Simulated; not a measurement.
**From the elastic tensor of AlAs at 7 GPa (stress–strain coefficients) to moduli and sound speeds**

Method: DFT PBEsol, scalar-relativistic, plane waves, PAW. Settings: 420 eV plane-wave cutoff, Γ-centred 8×8×8 mesh, fixed occupations. No spin polarisation.

It takes space group F-43m (No. 216, cubic). The conventional cell has a = 5.523 Å, b = 5.523 Å, c = 5.523 Å, α = 90.00°, β = 90.00°, γ = 90.00°. Al (site symmetry -43m) has 4 As at 2.39 Å as nearest neighbours. Around As (site symmetry -43m) lie 4 Al at 2.39 Å.

Relaxed-ion constants (GPa, on the Cartesian axes of the calculation):
C11 = 133.5, C12 = 83.9, C13 = 83.9, C22 = 133.5, C23 = 83.9, C33 = 133.5, C44 = 53.0, C55 = 53.0, C66 = 53.0 GPa; the others vanish.

Density 4.018 g/cm³; 2 atoms in 42.11 Å³.

The values that follow are for a polycrystal of randomly turned grains, by Hill's mean where one number stands.

```json
{
 "Bulk modulus, Voigt / Reuss / Hill": "100.4 / 100.4 / 100.4 GPa",
 "Shear modulus, Voigt / Reuss / Hill": "41.8 / 36.5 / 39.1 GPa",
 "Young's modulus": "104 GPa",
 "Poisson ratio": "0.328",
 "Pugh ratio B/G": "2.57",
 "Universal anisotropy index": "0.73",
 "Longitudinal and transverse sound speeds": "6162 and 3120 m/s",
 "Debye temperature from the mean sound speed": "377 K"
}
```

Cost: 1 run of about 0.96 core-minutes, on AMD EPYC 7R43 (Zen 3) (shared hosts).

Compressed AlAs resists volume change far better than shear, as expected for an open tetrahedral network. Hydrostatic compression must shorten the stiff Al–As bonds, whereas shear can be taken up largely by softer bond-angle changes. The tetragonal shear governed by C11 − C12 is the easiest, being less than half as stiff as C44 = 53.0 GPa, so Young's modulus is greatest along the ⟨111⟩ bond directions and the Voigt and Reuss shear moduli separate.

The Pugh ratio of 2.57 shouldn't be read as ductility. Pressure typically raises the bulk modulus of zinc-blende semiconductors much faster than their shear stiffness, while plasticity depends on dislocation motion through directional bonds. Nor does C12 exceeding C44 indicate metallic bonding, since both the applied pressure and internal sublattice displacement contribute to that difference. The constants satisfy the cubic conditions for stability against homogeneous strain, but this doesn't establish that zinc blende is thermodynamically preferred over the denser, six-coordinate NiAs-type phase known at high pressure.
